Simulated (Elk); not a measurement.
GaP under changes of volume

One of the cells (20.645 Å³/atom); the others are scaled copies at fixed shape and fractional positions:

```
Ga P
1.0
     0.00000    2.74330    2.74330
     2.74330    0.00000    2.74330
     2.74330    2.74330    0.00000
Ga P
1 1
Direct
  0.00000 0.00000 0.00000
  0.75000 0.75000 0.75000
```

```yaml
Program: Elk 11.2.3 (patched build)
Functional: PBEsol
Potentials_or_basis: APW+lo converged
rgkmax: 10
k_mesh: 8 × 8 × 8
Occupations: fermi-dirac, width 0.05 eV
Spin: no spin polarisation
```

```tsv
volume (Å³/atom)	energy over the lowest point (meV/atom)	gap on the mesh (eV)
19.026	16.14	1.38
19.431	5.47	1.43
19.836	0.00	1.47
20.645	?	?
21.050	9.67	1.43
21.455	20.12	1.27
```

Q: What does the run at 20.645 Å³/atom give?

A: Energy over the lowest point 2.55 meV/atom; gap on the mesh 1.52 eV.

Worked out: A Birch-Murnaghan fit of order 3 (a polynomial in V^(-2/3)) to the other rows has its minimum at 20.11 Å³/atom with B0 = V·E''(V) = 85 GPa and B' = 4.5. It gives 2.56 meV/atom at 20.645 Å³/atom, against the run's 2.55. A parabola through the other rows of the gap, of slope -2.47 eV per unit of ln V there, gives 1.46 eV, against the run's 1.52.

Energies are extrapolated to zero smearing.

Caveats: some core charge leaks from the spheres.

A mesh can miss the band edges. Spin-orbit coupling on Ga is left out.

Timing: 6 timed runs behind this (PBEsol equation of state; inputs of 2 atoms) needed 53 to 61 s of wall time each (median 56 s), on 4 threads of AMD EPYC 7R43 (Zen 3). Launch command: `OMP_NUM_THREADS=4 elk`. The hosts were shared, so the times are rough.
